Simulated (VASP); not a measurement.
Hf2Zr3 in VASP: convergence with SIGMA

Slab: Hf2Zr3, a slab with vacuum.

```xyz
5
Lattice="3.2188 0.0000 0.0000 -1.6094 2.7876 0.0000 0.0000 0.0000 25.2002" Properties=species:S:1:pos:R:3 pbc="T T T"
Zr    0.0000    0.0000    7.5000
Zr    0.0000    0.0000   12.6001
Zr    0.0000    0.0000   17.7002
Hf    0.0000    1.8584   10.0500
Hf    0.0000    1.8584   15.1501
```

```yaml
Program: VASP 6.6.1
Task: single point
Functional: PBE
Potentials_or_basis: VASP PAW PBE potentials, release 64 (Zr_sv, Hf_pv)
Cutoff: 520 eV
k_mesh: 10 × 10 × 1
Occupations: fermi-dirac, width 0.3 eV
Spin: no spin polarisation
```

These are the settings of the first run; the series varies SIGMA, with any setting tied to it.

Hardware: 1 thread of Intel(R) Xeon(R) Platinum 8375C CPU @ 2.90GHz (Ice Lake) (shared host).

| SIGMA | energy less the tightest run, at zero smearing (meV/atom) | largest force (eV/Å) | SCF cycles | CPU time (s) | peak memory (GiB) |
| --- | --- | --- | --- | --- | --- |
| 0.3 eV | -4.74 | 0.458 | 74 | 400 | 0.39 |
| 0.2 eV | -2.29 | 0.553 | 49 | 390 | 0.39 |
| 0.15 eV | -1.37 | 0.610 | 37 | 340 | 0.38 |
| 0.1 eV | -0.47 | 0.671 | 35 | 330 | 0.38 |
| 0.05 eV | -0.07 | 0.728 | 35 | 330 | 0.38 |
| 0.02 eV | -0.04 | 0.736 | 35 | 330 | 0.38 |
| 0.01 eV | 0.00 | 0.729 | 34 | 310 | 0.38 |

Against the tightest run, the energy stays within 1 meV/atom from 0.1 eV on. Not settled before the last step: the largest force (to 0.005 eV/Å). Narrower smearing needs a denser k mesh, so at a fixed mesh the narrowest width isn't the most accurate. The tightest run that finished is the yardstick and may itself not be fully converged.

Spin-orbit coupling is left out, which matters for the levels of Hf.
